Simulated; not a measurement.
# Stability of a relaxed cell of BaBrF

Atoms and cell were relaxed at zero pressure (2.3 % in volume from the start). The relaxed cell:

```xyz
6
Lattice="4.5415 0.0000 0.0000 0.0000 4.5415 0.0000 0.0000 0.0000 7.5974" Properties=species:S:1:pos:R:3 pbc="T T T"
Ba    1.1354    1.1354    1.4480
Ba    3.4061    3.4061    6.1494
Br    1.1354    1.1354    4.9262
Br    3.4061    3.4061    2.6712
F     3.4061    1.1354    0.0000
F     1.1354    3.4061    0.0000
```

Space group P4/nmm (No. 129); conventional cell a = 4.542 Å, b = 4.542 Å, c = 7.597 Å, α = 90.00°, β = 90.00°, γ = 90.00°.

All energies were calculated with an electronic-structure code (PBE; 420 eV; 6×6×4 Γ-centred mesh; fermi-dirac occupations of width 0.100 eV). Spin: none; no U, no spin-orbit coupling.

**Question.** Where does it lie against the elements?

**Answer.** -3.121 eV an atom at 0 K against the elements' lowest computed crystals and the free molecules of gases, with no empirical correction.

**Question.** Is it stable against splitting into other phases?

**Answer.** Among the phases that we computed and relaxed alike, the lowest mixture with other formulas is 50 % BaBr2 + 50 % BaF$_{2}$ (shares of atoms). The cell lies 51 meV an atom below it, so this formula doesn't split. No lower structure of the same formula is in the table beyond the error of 20 meV, so it is stable at this level.

The start was: a database entry at a slightly scaled volume.

Caveats: differences under 20 meV an atom lie within the error of meshes and cutoff; the relaxation keeps the start's symmetry, so a distorted cell may lie lower.

Cost: the run behind this (6 atoms in its input) took 53 s of wall time on 2 threads of Arm Neoverse V1, with a peak memory of 0.48 GiB. Command: `dft run input.yaml --threads 2 --pin off --max-ram 2560MiB --backend cpu --events-out ev --progress --plain --runs-dir out`. The host was shared, and the program was a development build.
